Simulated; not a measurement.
## BaSr: strain energy, fitted

BaSr, Cmmm, a = 4.952 Å, b = 6.876 Å, c = 6.854 Å. The structure is a Materials Project entry; whether it is the stable form wasn't checked. The program: PBE, PAW, 420 eV, Γ-centred 8×6×6 mesh on 4 atoms, Gaussian smearing 0.10 eV; no spin polarisation. Series: biaxial strain in the a-b plane, c and atoms relaxed; x is the strain in per cent. y is the free energy over the unstrained cell, V0 = 58.342 Å³/atom.

```tsv
x (%)	y (meV/atom)
-3.0	?
-2.0	3.53
-1.0	0.81
0.0	0.00
1.0	0.98
2.0	3.64
3.0	7.85
```

Task: Fit y = c2 x² + c3 x³ to the other rows, turn c2 into a modulus, and predict the missing energy.

Result: Least squares on the rows shown. y = 0.8834 x² − 0.001942 x³. In eV per unit strain² c2 is 8.834; M is the biaxial modulus (E = M V0 ε²): 8.834 × 160.2 / (58.342) = 24 GPa. With a term in x⁴ added, the coefficient of x² becomes 0.9285, 5 % more, which shows how far this figure hangs on the form. At x = -3.0 the fit asked for gives 8.00 meV/atom. The run gave 8.28 meV/atom, so the fit is 0.28 meV/atom too low, 3.4 % of the span of the series, against an rms of 0.08 meV/atom on the fitted rows. The row lies outside the fitted range. With a term in x⁴ added, a fit to the same known rows predicts 7.45 meV/atom, further off still.

Wall times with 4 atoms in the input, where recorded: PBE single point, 21 s; PBE cell relaxation (6 runs), 46 to 88 s each. They ran on one thread (processor not recorded). This isn't a like-for-like benchmark. The program was a development build.
